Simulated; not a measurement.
What does this script print? It uses the Python package of the program (0.2.0).

`run_soc.py`:
```python
"""Levels of CuI without and with spin-orbit coupling."""

import dft as az

cui = (
    az.Lattice.of((4.31, 0.0, 0.0), (-2.155, 3.732569, 0.0), (0.0, 0.0, 7.09))
    .atom("Cu", (1 / 3, 2 / 3, 0.0))
    .atom("Cu", (2 / 3, 1 / 3, 0.5))
    .atom("I", (1 / 3, 2 / 3, 0.385))
    .atom("I", (2 / 3, 1 / 3, 0.885))
)

job = (
    cui.calculation()
    .functional("LDA")
    .basis(450)
    .kpoints(6, 6, 4)
    .occupations(az.OccupationsMethod.FIXED)
    .band_table()
)
for label, variant in (("scalar-relativistic", job), ("spin-orbit", job.spin(soc=True))):
    summary = variant.run().report
    zero = summary["band_edges_ev"][0] if summary.get("band_edges_ev") else summary["fermi_energy_ev"]
    near = [round(e - zero, 3) for e in summary["eigenvalues_ev"][0] if abs(e - zero) < 3]
    print(label)
    print("  band edges (eV):", [round(e, 3) for e in summary.get("band_edges_ev") or []] or "none reported")
    print("  levels at k =", summary["kpoints_frac"][0], "within 3 eV of the zero:", near)
```

Running `python run_soc.py` prints:
```text
scalar-relativistic
  band edges (eV): [7.459, 8.379]
  levels at k = [0.0, 0.0, 0.0] within 3 eV of the zero: [-1.89, -1.89, -1.785, -1.785, -1.728, -0.609, -0.609, -0.162, -0.0, 0.0, 0.921, 1.78]
spin-orbit
  band edges (eV): [7.621, 8.386]
  levels at k = [0.0, 0.0, 0.0] within 3 eV of the zero: [-2.083, -2.083, -2.065, -2.065, -2.053, -2.053, -1.897, -1.897, -1.806, -1.806, -0.834, -0.834, -0.691, -0.691, -0.51, -0.51, -0.081, -0.081, -0.0, 0.0, 0.765, 0.765, 1.622, 1.622]
```

Notes:
- The computed bands are complete only to about 5.1 eV above the Fermi level.
- Without a Hubbard U or exact exchange, semilocal functionals often make such 3d compounds metallic or too weakly gapped.
- The structure is a deposited one; some such entries were measured under pressure or heat, so a shift against it needn't be the functional's error alone.
- Levels are Kohn-Sham eigenvalues on this mesh.
- With spin-orbit coupling each level holds one electron and, with inversion or at time-reversal points, comes in pairs; a window in energy can cut a split set.
- Hardware and time: 68 s on 1 thread of Arm Neoverse V2, on a shared host, peak memory 0.91 GiB.
